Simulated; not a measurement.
The cell is COD entry 1010469, as deposited and not checked against the literature; nothing was relaxed. It is an old determination, and later ones may differ.

PbBrF: DFT, PBE, PAW with the program's default frozen-core files, scalar-relativistic.

```yaml
crystal:
  lattice:
    - [4.18, 0.0, 0.0]
    - [0.0, 4.18, 0.0]
    - [0.0, 0.0, 7.59]
  atoms:
    - { symbol: Pb, position: [0.0, 0.5, 0.195] }
    - { symbol: Pb, position: [0.5, 0.0, 0.805] }
    - { symbol: Br, position: [0.0, 0.5, 0.65] }
    - { symbol: Br, position: [0.5, 0.0, 0.35] }
    - { symbol: F, position: [0.5, 0.5, 0.0] }
    - { symbol: F, position: [0.0, 0.0, 0.0] }
kpoints:
  mp_grid: { grid: [6, 6, 4] }
  band_path:
    path:
      - [0.0, 0.0, 0.0]
      - [0.0, 0.5, 0.0]
      - [0.5, 0.5, 0.0]
      - [0.0, 0.0, 0.0]
      - [0.0, 0.0, 0.5]
      - [0.0, 0.5, 0.5]
      - [0.5, 0.5, 0.5]
      - [0.0, 0.0, 0.5]
      - [0.0, 0.5, 0.0]
    npoints: 8
scf:
  occupations: { method: fermi_dirac, width: 0.02 }
hamiltonian:
  xc: pbe
  pseudopotentials: { kind: paw }
output:
  forces: true
  stress: true
  eigenvalues: true
  efg: { contact_densities: true }
  populations: true
  bader: true
  dos: { projected: true, de: 0.2, e_range: [-14, 8] }
```

Output:

```
Pb: output.efg is read without spin–orbit coupling, which moves field gradients at and beside such atoms by some per cent and up to a factor of two; PAW files take it under magnetization.noncollinear and magnetization.spin_orbit
Engine: dft
Pseudopotentials: kind: paw
Pseudopotential: Pb, paw, valence charge 14, recommended cutoff 420 eV (normal)
Pseudopotential: Br, paw, valence charge 7, recommended cutoff 420 eV (normal)
Pseudopotential: F, paw, valence charge 7, recommended cutoff 420 eV (normal)
Functional definition: PBE
  parameter kappa = 0.804
  parameter beta = 0.06672455060314922
  exchange = pbe_x(kappa = kappa, mu = beta*pi^2/3)
  correlation = pbe_c(beta = beta)
Crystal: 6 atoms, lattice volume = 132.616 Å³
Basis set: ecut = 420 eV, 2577 PW (Γ), exchange–correlation on 60×60×108 points (8 copies of the dense FFT grid, shifted against one another)
Bands: 34, of which v1, the nominal top of the filled ones, is band 28 counted from 1 (27 counted from 0)
Symmetry: 16 space group operations
Space group: P4/nmm (ITA 129), of the structure as read, at distance tolerance 5.1e-5 Å
k-points: 30 of 144
Non-local potential: Pb, projectors of the file, l = 0: 2, l = 1: 2, l = 2: 2, l = 3: 2
Non-local potential: Br, projectors of the file, l = 0: 2, l = 1: 2, l = 2: 2
Non-local potential: F, projectors of the file, l = 0: 2, l = 1: 2, l = 2: 1
PAW form: soft (Blöchl's): semilocal exchange-correlation on the pseudo side does not see the compensation charge
PAW one-centre angular grid: Pb, 590 points (default); XC on 64 Gauss nodes
PAW one-centre angular grid: Br, 110 points (default); XC on 64 Gauss nodes
PAW one-centre angular grid: F, 110 points (default); XC on 64 Gauss nodes
Initial density: superposition of atomic densities (neutral atoms: chi_scale 0, normalization atom), corrected by the library's trained network
Initial wavefunctions: pseudopotential atomic-orbital guess
Functional: x = pbe(κ = 0.804, μ = 0.2195149727645171), c = pbe(β = 0.06672455060314922)
SCF iter   1: F=—  HF=-31000.283296 eV  |F-HF|=—  |Δ(HF+E_count)|=         —  Δρ=9.34e-4  dr2=7.81e-4  ethr=1.77e-3  ⟨swp⟩=7.9  Hψ=4667  notcnv=0
preconditioner: auto → Resta (q_TF=auto, 2.363 Å⁻¹)  ε∞=3.7  [insulator: Δε(μ)=2.600 eV  Ē_g=14.555 eV  σ=0.020 eV  W_gap=1.00  n_scr=36 (ndim 8)  ℏωp=24.1 eV  f_vac=0.002  D(μ)=0.00/eV (n_scr^D=0)  ε∞_Penn≈3.7]
SCF iter   2: F=—  HF=-31000.284246 eV  |F-HF|=—  |Δ(HF+E_count)|=   9.50e-4  Δρ=5.38e-4  dr2=2.06e-4  ethr=1.39e-6  ⟨swp⟩=3.3  Hψ=2587  notcnv=0  defer=16
SCF iter   3: F=—  HF=-31000.284673 eV  |F-HF|=—  |Δ(HF+E_count)|=   4.27e-4  Δρ=2.89e-4  dr2=8.39e-5  ethr=3.67e-7  ⟨swp⟩=2.0  Hψ=1805  notcnv=0  defer=16
SCF iter   4: F=—  HF=-31000.284549 eV  |F-HF|=—  |Δ(HF+E_count)|=   1.24e-4  Δρ=6.23e-5  dr2=3.19e-6  ethr=1.50e-7  ⟨swp⟩=2.0  Hψ=1781  notcnv=0  defer=16
SCF iter   5: F=—  HF=-31000.284551 eV  |F-HF|=—  |Δ(HF+E_count)|=   2.57e-6  Δρ=2.02e-5  dr2=3.70e-7  ethr=5.70e-9  ⟨swp⟩=2.0  Hψ=1502  notcnv=0  defer=16
SCF iter   6: F=-31000.284552 eV  HF=-31000.284552 eV  |F-HF|=3.71e-8  |Δ(HF+E_count)|=   6.97e-7  Δρ=4.61e-6  dr2=2.73e-8  ethr=1.79e-10  ⟨swp⟩=8.9  Hψ=5149  notcnv=0
SCF 1 converged in 6 iterations: F = -31000.284552 eV  dr2 = 2.73e-8
  greatest PAW one-centre occupation: 0.983 electrons in one spin orbital (limit 2), on the Pb atom at site 1 (counted from 0), in its partial waves of l = 2
NSCF: frozen V_eff on 65 k-points
SCF converged after 6 iterations
Free energy (F): -31000.284552 eV
Harris-Foulkes:  -31000.284552 eV  (|F-HF|=3.71e-8)
Internal energy: -31000.284552 eV  (E = F + TS)
E sigma→0 (E₀):  -31000.284552 eV
Fermi energy:    7.333598 eV
--- Per-component energies (eV) ---
  E_band       = -195.832258
  E_kinetic    = 1251.605915
  E_local      = -4375.803300  (includes V_loc(G=0)·N_el)
  E_nonlocal   = 987.872262
  E_hartree    = 1715.025090
  E_xc         = -1132.227348
  E_vxc        = -678.592233  (∫ρ·V_xc dr)
  E_paw        = -25697.479572  (= ΣΔE_a)
  E_vpaw       = -810.968744  (= ΣTr[D̂ρ^β])
  E_aug_tail   = 0.004182  (compensation charges beyond the density's cutoff)
  E_ewald      = -3749.281781
  E_smearing   = -0.000000  (= −TS)
  E_closure    = 0.000000  (closes the sum)
  Σ components = -31000.284552   (vs F -31000.284552, Δ=0.00e0)
--- Forces (eV/Å), atoms counted from 1 ---
  atom   1  Pb     0.00000000     0.00000000    -0.02144930
  atom   2  Pb     0.00000000     0.00000000     0.02144930
  atom   3  Br     0.00000000     0.00000000    -0.10145151
  atom   4  Br     0.00000000     0.00000000     0.10145151
  atom   5  F      0.00000000     0.00000000     0.00000000
  atom   6  F      0.00000000     0.00000000     0.00000000
  max |Σ_I F_I| component: 1.39e-17 eV/Å
--- Stress (GPa, compression-positive) ---
        2.271651       0.000000       0.000000
        0.000000       2.271651       0.000000
        0.000000       0.000000       2.237961
  P = ⅓ Tr σ = 2.2604 GPa (22.604 kbar)
--- PAW observables at the nuclei: V_zz in 10²¹ V/m², potentials from the cell's mean, atoms counted from 1 ---
  atom   1  Pb V_zz =    +8.366708   η = 0.0000   by run symmetry: allowed
            electrostatic potential = -17477.020667 V   contact ρ = 16532869.071527 e/Å³
  atom   2  Pb V_zz =    +8.366708   η = 0.0000   by run symmetry: allowed
            electrostatic potential = -17477.020667 V   contact ρ = 16532869.071527 e/Å³
  atom   3  Br V_zz =    -6.973638   η = 0.0000   by run symmetry: allowed
            electrostatic potential = -4910.622707 V   contact ρ = 293242.961798 e/Å³
  atom   4  Br V_zz =    -6.973638   η = 0.0000   by run symmetry: allowed
            electrostatic potential = -4910.622707 V   contact ρ = 293242.961798 e/Å³
  atom   5  F  V_zz =    +0.045281   η = 0.0000   by run symmetry: allowed
            electrostatic potential = -740.937607 V   contact ρ = 3128.771125 e/Å³
  atom   6  F  V_zz =    +0.045281   η = 0.0000   by run symmetry: allowed
            electrostatic potential = -740.937607 V   contact ρ = 3128.771125 e/Å³
--- Band table (eV; the first three rows and the last of 30) ---
  k-point 0: bands = ["-15.9860", "-15.6135", "-9.5862", "-9.5654", "-9.5610", "-9.5610", "-9.5483", "-9.5157", "-9.5157", "-9.5082", "-9.4960", "-9.4438", "-7.6594", "-7.1537", "-1.0294", "0.2518", "1.8139", "1.8139", "2.9187", "3.2149", "3.2149", "3.7624", "4.0801", "4.4976", "4.4976", "5.0468", "5.0468", "5.7019", "9.6575", "10.6111", "11.9554", "11.9554", "12.6427", "12.6536"]
  k-point 1: bands = ["-15.9859", "-15.6134", "-9.5806", "-9.5655", "-9.5602", "-9.5602", "-9.5526", "-9.5165", "-9.5165", "-9.5081", "-9.4961", "-9.4437", "-7.6692", "-7.1471", "-0.9222", "0.0745", "1.8263", "1.8263", "2.9186", "3.2135", "3.2135", "3.6484", "4.3537", "4.3807", "4.3807", "5.1616", "5.1616", "5.8681", "9.0872", "10.5061", "12.0308", "12.0308", "12.5526", "12.5526"]
  k-point 2: bands = ["-15.9859", "-15.6135", "-9.5718", "-9.5656", "-9.5602", "-9.5594", "-9.5594", "-9.5173", "-9.5173", "-9.5081", "-9.4962", "-9.4436", "-7.6788", "-7.1407", "-0.7663", "-0.1465", "1.8389", "1.8389", "2.9183", "3.2121", "3.2121", "3.5761", "4.2903", "4.2903", "4.6096", "5.2497", "5.2497", "6.0345", "8.6325", "10.2796", "12.1597", "12.1597", "12.3979", "12.3979"]
  k-point 29: bands = ["-15.7842", "-15.7842", "-9.6008", "-9.6008", "-9.5257", "-9.5257", "-9.5255", "-9.5255", "-9.4852", "-9.4852", "-9.4512", "-9.4512", "-7.0222", "-7.0222", "-1.0386", "-1.0386", "1.6948", "1.6948", "3.0973", "3.0973", "3.4377", "3.4377", "3.7578", "3.7578", "3.9463", "3.9463", "4.9124", "4.9124", "10.8114", "10.8114", "11.0576", "11.0576", "11.9751", "11.9751"]
--- Löwdin populations: 6 sites ---
  site symbol       q [e]
     0     Pb     13.1248
     1     Pb     13.1248
     2     Br      7.2724
     3     Br      7.2724
     4      F      7.5269
     5      F      7.5269
  spilling = 0.002714 (of n_electrons = 56.000000)
--- Bader charges: 6 sites ---
  site symbol  charge [e]  shift [e]
     0     Pb      1.3890     0.0000
     1     Pb      1.3890     0.0000
     2     Br     -0.6104     0.0000
     3     Br     -0.6104     0.0000
     4      F     -0.7786     0.0000
     5      F     -0.7786     0.0000
  estimated error of the sums over rays = 2.9e-4 e
```

populations.tsv:

```
# site	symbol	l	j	q
# orbitals = lowdin
# n_electrons = 56.000000
# spilling = 0.002714
0	Pb	0_6S	-	1.961692
0	Pb	1_6P	-	1.164993
0	Pb	2_5D	-	9.998067
1	Pb	0_6S	-	1.961692
1	Pb	1_6P	-	1.164993
1	Pb	2_5D	-	9.998067
2	Br	0_4S	-	1.885205
2	Br	1_4P	-	5.387157
3	Br	0_4S	-	1.885205
3	Br	1_4P	-	5.387157
4	F	0_2S	-	1.918491
4	F	1_2P	-	5.608408
5	F	0_2S	-	1.918491
5	F	1_2P	-	5.608408
```

bader_charges.tsv:

```
# site	symbol	x_ang	y_ang	z_ang	partial_charge_e	electrons	volume_ang3	relative_density_drop	shared_charge_e	partial_wave_shift_e
# quadrature_error_electrons = 2.9e-4
0	Pb	0.0000	2.0900	1.4801	1.38900	80.61100	21.57	-	1.38900	0.00000
1	Pb	2.0900	0.0000	6.1100	1.38900	80.61100	21.57	-	1.38900	0.00000
2	Br	0.0000	2.0900	4.9335	-0.61040	35.61040	31.58	-	-0.61040	0.00000
3	Br	2.0900	0.0000	2.6565	-0.61040	35.61040	31.58	-	-0.61040	0.00000
4	F	2.0900	2.0900	0.0000	-0.77860	9.77860	13.16	-	-0.77860	0.00000
5	F	0.0000	0.0000	0.0000	-0.77860	9.77860	13.16	-	-0.77860	0.00000
```

Run time: the run behind this (6 atoms in its input) needed 23 s of wall time on 2 threads (processor not recorded). The program was a development build.
